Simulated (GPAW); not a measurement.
# PtS2 (P-3m1) in GPAW: a series of runs

One crystal, PtS2, is run at these levels: PBEsol, PBE; tasks: relaxation of cell and atoms, single point.

All numbers are computed with GPAW 26.7.0; they aren't measurements. Logs are shortened: lines on timing, memory, paths and dates and some standing lists are left out, and cuts for length are marked. The log counts tension as positive stress, the text compression.

## 1. Starting point

The structure is trigonal, space group P-3m1 (No. 164). The conventional cell has a = 3.543 Å, b = 3.543 Å, c = 5.039 Å, α = 90.00°, β = 90.00°, γ = 120.00°. Pt (site symmetry -3m) has 6 S at 2.34 Å as nearest neighbours. S (site symmetry 3m) is surrounded by 3 Pt at 2.34 Å.

## 2. Relaxation of cell and atoms, PBEsol, target pressure 20 GPa, at which the enthalpy is minimised

The input, run.py:

```python
from ase import Atoms
from ase.filters import FrechetCellFilter
from ase.io import write
from ase.optimize import BFGS
from ase.units import GPa
from gpaw import GPAW, PW, setup_paths

setup_paths.insert(0, '.')

atoms = Atoms(['Pt', 'S', 'S'],
              cell=[[3.5432, 0.0, 0.0],
                    [-1.7716, 3.0685012107, 0.0],
                    [0.0, 0.0, 5.0388]],
              scaled_positions=[[0.0, 0.0, 0.0],
                                [0.6666666667, 0.3333333333, 0.773],
                                [0.3333333333, 0.6666666667, 0.227]],
              pbc=True)

calc = GPAW(mode=PW(600),
            xc='PBEsol',
            kpts={'size': (6, 6, 4), 'gamma': True},
            occupations={'name': 'fermi-dirac', 'width': 0.05},
            nbands=26,
            convergence={'density': 1e-05, 'forces': 0.0001},
            maxiter=150,
            txt='gpaw.txt')
atoms.calc = calc
opt = BFGS(FrechetCellFilter(atoms, scalar_pressure=20 * GPa), trajectory='relax.traj', logfile='-')
done = opt.run(fmax=0.02, steps=60)
calc.write('gs.gpw')
write('result.traj', atoms)
print('Converged:', done)
print('Cell:', atoms.cell.cellpar().round(4))
print('Volume:', round(atoms.get_volume(), 4))
print(atoms.get_scaled_positions().round(5))
```

Potentials or basis: PAW data sets generated in the run's folder for this functional, pw.

Started as:

```bash
gpaw-setup -f PBEsol Pt S
OMP_NUM_THREADS=1 python run.py
```

gpaw.txt:

```text
__  _  _
 | _ |_)|_||  |
 |__||  | ||/\| - 26.7.0

Input parameters:
  mode=PW(ecut=600.0),
  convergence={'density': 1e-05, 'forces': 0.0001},
  kpts=MonkhorstPack(size=(6, 6, 4), gamma=True),
  maxiter=150,
  nbands=26,
  occupations=Occupations(name='fermi-dirac', width=0.05),
  xc=XC(name='PBEsol')

Diagonalizing LCAO Hamiltonian
Converting LCAO to pw mode

            S

         S

       Pt

Atoms  # Å, Bohr magnetons
|   | symbol |         x |        y |        z |    initial magnetic moments |
|---|--------|-----------|----------|----------|-----------------------------|
| 0 |     Pt |  0.000000 | 0.000000 | 0.000000 | ( 0.0000,  0.0000,  0.0000) |
| 1 |      S |  1.771600 | 1.022834 | 3.894992 | ( 0.0000,  0.0000,  0.0000) |
| 2 |      S | -0.000000 | 2.045667 | 1.143808 | ( 0.0000,  0.0000,  0.0000) |

Unit cell  # Å
| periodic |         x |        y |        z |  lengths |     angles |
|----------|-----------|----------|----------|----------|------------|
|      yes |  3.543200 | 0.000000 | 0.000000 | 3.543200 |  90.000000 |
|      yes | -1.771600 | 3.068501 | 0.000000 | 3.543200 |  90.000000 |
|      yes |  0.000000 | 0.000000 | 5.038800 | 5.038800 | 120.000000 |
[... 234 lines left out ...]
         S

       Pt

Atoms  # Å, Bohr magnetons
|   | symbol |         x |        y |        z |    initial magnetic moments |
|---|--------|-----------|----------|----------|-----------------------------|
| 0 |     Pt |  0.000000 | 0.000000 | 0.000000 | ( 0.0000,  0.0000,  0.0000) |
| 1 |      S |  1.758797 | 1.015442 | 3.851670 | ( 0.0000,  0.0000,  0.0000) |
| 2 |      S | -0.000000 | 2.030884 | 1.148923 | ( 0.0000,  0.0000,  0.0000) |

Unit cell  # Å
| periodic |         x |         y |         z |  lengths |     angles |
|----------|-----------|-----------|-----------|----------|------------|
|      yes |  3.517594 | -0.000000 | -0.000000 | 3.517594 |  90.000000 |
|      yes | -1.758797 |  3.046326 |  0.000000 | 3.517594 |  90.000000 |
|      yes | -0.000000 |  0.000000 |  5.000593 | 5.000593 | 120.000000 |
[... 233 lines left out ...]
         S

       Pt

Atoms  # Å, Bohr magnetons
|   | symbol |         x |         y |         z |    initial magnetic moments |
|---|--------|-----------|-----------|-----------|-----------------------------|
| 0 |     Pt |  0.000000 | -0.000000 | -0.000000 | ( 0.0000,  0.0000,  0.0000) |
| 1 |      S |  1.672428 |  0.965577 |  3.497591 | ( 0.0000,  0.0000,  0.0000) |
| 2 |      S | -0.000000 |  1.931153 |  1.210532 | ( 0.0000,  0.0000,  0.0000) |

Unit cell  # Å
| periodic |         x |         y |         z |  lengths |     angles |
|----------|-----------|-----------|-----------|----------|------------|
|      yes |  3.344855 | -0.000000 | -0.000000 | 3.344855 |  90.000000 |
|      yes | -1.672428 |  2.896730 |  0.000000 | 3.344855 |  90.000000 |
|      yes |  0.000000 |  0.000000 |  4.708123 | 4.708123 | 120.000000 |
[... 151 lines left out ...]
SCF iterations
|iter     | |      energy | eigst |  dens |force |
|---------|-|-------------|-------|-------|------|
|iter:   1| |  -43.171799 | +0.76 |       |      |
|iter:   2| |  -33.123910 | -1.30 | -0.45 |      |
|iter:   3| |  -18.514595 | -0.76 | -0.57 |      |
|iter:   4| |  -16.706606 | -1.39 | -1.06 |      |
|iter:   5| |  -16.615894 | -2.14 | -1.57 |      |
|iter:   6| |  -16.612551 | -2.88 | -1.96 |      |
|iter:   7| |  -16.617289c| -3.44 | -2.37 |      |
|iter:   8| |  -16.617951c| -4.24 | -2.83 |      |
|iter:   9| |  -16.617928c| -5.93 | -3.38 |      |
|iter:  10| |  -16.617931c| -6.29 | -3.82 |      |
|iter:  11| |  -16.617931c| -8.01c| -4.61 |      |
|iter:  12| |  -16.617931c| -8.75c| -5.24c|      |
|iter:  13| |  -16.617931c| -9.62c| -6.00c|-3.74 |
|iter:  14| |  -16.617931c|-10.13c| -6.78c|-4.89c|

Converged in 14 steps
Energy contributions relative to reference atoms: (reference = -521915.989661)

Energy contributions:
  Kinetic:          34.469071
  Coulomb:         -30.497168
  Zero:             -0.451455
  External:          0.000000
  Xc:              -20.137993
  Entropy:          -0.000775
  Spinorbit:         0.000000
  ----------------------------
  Free energy:     -16.618319
  Extrapolated:    -16.617931
[... 53 lines left out ...]
         S

       Pt

Atoms  # Å, Bohr magnetons
|   | symbol |         x |         y |         z |    initial magnetic moments |
|---|--------|-----------|-----------|-----------|-----------------------------|
| 0 |     Pt |  0.000000 | -0.000000 | -0.000000 | ( 0.0000,  0.0000,  0.0000) |
| 1 |      S |  1.671913 |  0.965279 |  3.436096 | ( 0.0000,  0.0000,  0.0000) |
| 2 |      S | -0.000000 |  1.930559 |  1.235005 | ( 0.0000,  0.0000,  0.0000) |

Unit cell  # Å
| periodic |         x |        y |         z |  lengths |     angles |
|----------|-----------|----------|-----------|----------|------------|
|      yes |  3.343826 | 0.000000 |  0.000000 | 3.343826 |  90.000000 |
|      yes | -1.671913 | 2.895838 | -0.000000 | 3.343826 |  90.000000 |
|      yes |  0.000000 | 0.000000 |  4.671101 | 4.671101 | 120.000000 |

Number of symmetries: 12
Symmetry operations  # r_c * U_cc + t_c -> r_c
|    | kind |            matrix            |
|----|------|------------------------------|
|  0 |  σ   |  1, 1, 0,  0,-1, 0,  0, 0, 1 |
|  1 |  S6  |  1, 1, 0, -1, 0, 0,  0, 0,-1 |
|  2 |  E   |  1, 0, 0,  0, 1, 0,  0, 0, 1 |
|  3 |  C2  |  1, 0, 0, -1,-1, 0,  0, 0,-1 |
|  4 |  C2  |  0, 1, 0,  1, 0, 0,  0, 0,-1 |
|  5 |  C3  |  0, 1, 0, -1,-1, 0,  0, 0, 1 |
|  6 |  S6  |  0,-1, 0,  1, 1, 0,  0, 0,-1 |
|  7 |  σ   |  0,-1, 0, -1, 0, 0,  0, 0, 1 |
|  8 |  σ   | -1, 0, 0,  1, 1, 0,  0, 0, 1 |
|  9 |  i   | -1, 0, 0,  0,-1, 0,  0, 0,-1 |
| 10 |  C3  | -1,-1, 0,  1, 0, 0,  0, 0, 1 |
| 11 |  C2  | -1,-1, 0,  0, 1, 0,  0, 0,-1 |
[... 1449 lines left out ...]
Atoms  # Å, Bohr magnetons
|   | symbol |         x |         y |        z |    initial magnetic moments |
|---|--------|-----------|-----------|----------|-----------------------------|
| 0 |     Pt |  0.000000 | -0.000000 | 0.000000 | ( 0.0000,  0.0000,  0.0000) |
| 1 |      S |  1.742766 |  1.006186 | 2.876005 | ( 0.0000,  0.0000,  0.0000) |
| 2 |      S | -0.000000 |  2.012373 | 1.193449 | ( 0.0000,  0.0000,  0.0000) |

Unit cell  # Å
| periodic |         x |         y |        z |  lengths |     angles |
|----------|-----------|-----------|----------|----------|------------|
|      yes |  3.485532 | -0.000000 | 0.000000 | 3.485532 |  90.000000 |
|      yes | -1.742766 |  3.018559 | 0.000000 | 3.485532 |  90.000000 |
|      yes | -0.000000 |  0.000000 | 4.069454 | 4.069454 | 120.000000 |

Number of symmetries: 12
Symmetry operations  # r_c * U_cc + t_c -> r_c
|    | kind |            matrix            |
|----|------|------------------------------|
|  0 |  σ   |  1, 1, 0,  0,-1, 0,  0, 0, 1 |
|  1 |  S6  |  1, 1, 0, -1, 0, 0,  0, 0,-1 |
|  2 |  E   |  1, 0, 0,  0, 1, 0,  0, 0, 1 |
|  3 |  C2  |  1, 0, 0, -1,-1, 0,  0, 0,-1 |
|  4 |  C2  |  0, 1, 0,  1, 0, 0,  0, 0,-1 |
|  5 |  C3  |  0, 1, 0, -1,-1, 0,  0, 0, 1 |
|  6 |  S6  |  0,-1, 0,  1, 1, 0,  0, 0,-1 |
|  7 |  σ   |  0,-1, 0, -1, 0, 0,  0, 0, 1 |
|  8 |  σ   | -1, 0, 0,  1, 1, 0,  0, 0, 1 |
|  9 |  i   | -1, 0, 0,  0,-1, 0,  0, 0,-1 |
| 10 |  C3  | -1,-1, 0,  1, 0, 0,  0, 0, 1 |
| 11 |  C2  | -1,-1, 0,  0, 1, 0,  0, 0,-1 |
[... 446 lines left out ...]
Forces  # eV/Ang
|        x |       y |        z |
|----------|---------|----------|
|  0.00000 | 0.00000 |  0.00000 |  # Pt   0
|  0.00000 | 0.00000 |  0.00638 |  # S    1
| -0.00000 | 0.00000 | -0.00638 |  # S    2

# Writing to gs.gpw (mode='')
```

It took 2.1 min on 1 thread of Intel Xeon 6975P-C (Granite Rapids), shared host; peak memory 0.26 GiB.

What came out:

```
Free energy                                            : -16.8007 eV
Relaxed volume                                         : 14.24 Å³/atom
Relaxed cell                                           : a = 3.483 Å, b = 3.483 Å, c = 4.065 Å, α = 90.00°, β = 90.00°, γ = 120.00°
Space group after relaxing (to 0.05 Å)                 : P-3m1 (No. 164)
Energy change on relaxing (the enthalpy is what falls) : +124.6 meV/atom
Ionic steps                                            : 11
Pressure after relaxing                                : 20.0 GPa
Largest force after relaxing                           : 0.006 eV/Å
Band gap on the k mesh                                 : none (metal or under the smearing width)
```

Forces on the atoms (eV/Å):
```
Pt   0.000  0.000  0.000
S    0.000  0.000  0.006
S    0.000  0.000 -0.006
```

Stress tensor (GPa, compression positive):
```
19.92  0.00  0.00
 0.00 19.92  0.00
 0.00  0.00 20.05
```

The path:
| step | energy change (eV) | largest force (eV/Å) | pressure (GPa) | volume (Å³) |
| --- | --- | --- | --- | --- |
| 1 | 0.0000 | 0.9726 | 6.42 | 54.78 |
| 2 | 0.0290 | 1.1214 | 8.99 | 53.59 |
| 3 | 0.5536 | 1.7383 | 30.45 | 45.62 |
| 4 | 0.4993 | 1.2659 | 28.03 | 45.23 |
| 5 | 0.4371 | 0.0273 | 19.96 | 44.15 |
| 6 | 0.5196 | 0.4448 | 18.62 | 42.89 |
| 7 | 0.5379 | 0.7336 | 18.19 | 42.53 |
| 8 | 0.4313 | 0.7879 | 15.70 | 42.90 |
| 9 | 0.3790 | 0.5163 | 16.98 | 42.82 |
| 10 | 0.3618 | 0.1122 | 18.94 | 42.82 |
| 11 | 0.3737 | 0.0064 | 19.96 | 42.71 |

Final structure:
```cif
data_structure
_symmetry_space_group_name_H-M 'P 1'
_symmetry_Int_Tables_number 1
_cell_length_a 3.4833
_cell_length_b 3.4833
_cell_length_c 4.0650
_cell_angle_alpha 90.000
_cell_angle_beta 90.000
_cell_angle_gamma 120.000
_cell_volume 42.71
loop_
_atom_site_label
_atom_site_type_symbol
_atom_site_fract_x
_atom_site_fract_y
_atom_site_fract_z
_atom_site_occupancy
Pt1 Pt 0.00000 0.00000 0.00000 1
S1 S 0.66667 0.33333 0.70790 1
S2 S 0.33333 0.66667 0.29210 1
```

Levels at points of the mesh, in eV from the Fermi level:
| k point | band 12 | band 13 | band 14 | band 15 | band 16 | band 17 |
| --- | --- | --- | --- | --- | --- | --- |
| (0.00, 0.00, 0.00) | -1.49 | -1.49 | 0.33 | 0.33 | 0.65 | 2.80 |
| (0.00, 0.00, 0.50) | -2.99 | -2.99 | -1.48 | 3.15 | 3.15 | 5.98 |
| (0.50, 0.50, 0.00) | -3.61 | -3.46 | -3.21 | 0.90 | 3.50 | 6.32 |
| (0.50, 0.50, 0.50) | -3.27 | -2.83 | -1.28 | 0.05 | 2.34 | 4.91 |

Caveat: the real-space grid changes only in steps as the cell moves; the volume moved by over 15 % at a fixed basis, so the end points are rough. The run has no spin-orbit coupling, so splittings on Pt are missing.

## 3. Relaxation of cell and atoms, PBEsol, target pressure 30 GPa, at which the enthalpy is minimised

run.py: that of step 2 with these lines changed.

```diff
@@ -27,3 +27,3 @@
 atoms.calc = calc
-opt = BFGS(FrechetCellFilter(atoms, scalar_pressure=20 * GPa), trajectory='relax.traj', logfile='-')
+opt = BFGS(FrechetCellFilter(atoms, scalar_pressure=30 * GPa), trajectory='relax.traj', logfile='-')
 done = opt.run(fmax=0.02, steps=60)
```

Potentials or basis: PAW data sets generated in the run's folder for this functional, pw.

Started as:

```bash
gpaw-setup -f PBEsol Pt S
OMP_NUM_THREADS=1 python run.py
```

Wall time 2.1 min (1 thread of Intel Xeon 6975P-C (Granite Rapids), shared host); peak memory 0.27 GiB.

It converged, with:

| Property | Result |
| --- | --- |
| Free energy | -16.4835 eV |
| Relaxed volume | 13.56 Å³/atom |
| Relaxed cell | a = 3.434 Å, b = 3.434 Å, c = 3.983 Å, α = 90.00°, β = 90.00°, γ = 120.00° |
| Space group after relaxing (to 0.05 Å) | P-3m1 (No. 164) |
| Energy change on relaxing (the enthalpy is what falls) | +230.4 meV/atom |
| Ionic steps | 11 |
| Pressure after relaxing | 30.0 GPa |
| Band gap on the k mesh | none (metal or under the smearing width) |

Step by step:
```csv
step,energy change (eV),largest force (eV/Å),pressure (GPa),volume (Å³)
1,0.0000,0.9726,6.42,54.78
2,0.0861,1.3894,12.04,52.72
3,0.8962,2.7813,40.94,44.72
4,0.8927,2.2407,40.92,43.58
5,0.8316,0.4589,31.99,41.24
6,1.1420,1.1517,34.12,39.46
7,0.8195,0.3887,28.69,40.82
8,0.7734,0.3654,28.06,40.93
9,0.6338,0.1022,27.74,40.99
10,0.6783,0.0247,29.48,40.74
11,0.6913,0.0004,29.99,40.67
```

Final structure:
```
CELL_PARAMETERS angstrom
3.43375 0.00000 0.00000
-1.71688 2.97372 0.00000
0.00000 0.00000 3.98305
ATOMIC_POSITIONS crystal
Pt 0.00000 0.00000 0.00000
S 0.66667 0.33333 0.69976
S 0.33333 0.66667 0.30024
```

Levels at points of the mesh, in eV from the Fermi level:
```
           k point  band 11  band 12  band 13  band 14  band 15  band 16  band 17  band 18
(0.00, 0.00, 0.00)    -2.60    -1.52    -1.52     0.04     0.04     0.44     2.92     6.45
(0.00, 0.00, 0.50)    -3.51    -3.31    -3.31    -1.54     3.36     3.36     6.13     6.47
(0.50, 0.50, 0.00)    -3.77    -3.68    -3.37    -3.34     1.00     3.81     6.52     6.78
(0.50, 0.50, 0.50)    -3.86    -3.31    -2.73    -1.39    -0.18     2.60     4.95     7.27
```

Caveat: the real-space grid changes only in steps as the cell moves; the volume moved by over 15 % at a fixed basis, so the end points are rough.

(Part 1 of 2 ends here.)
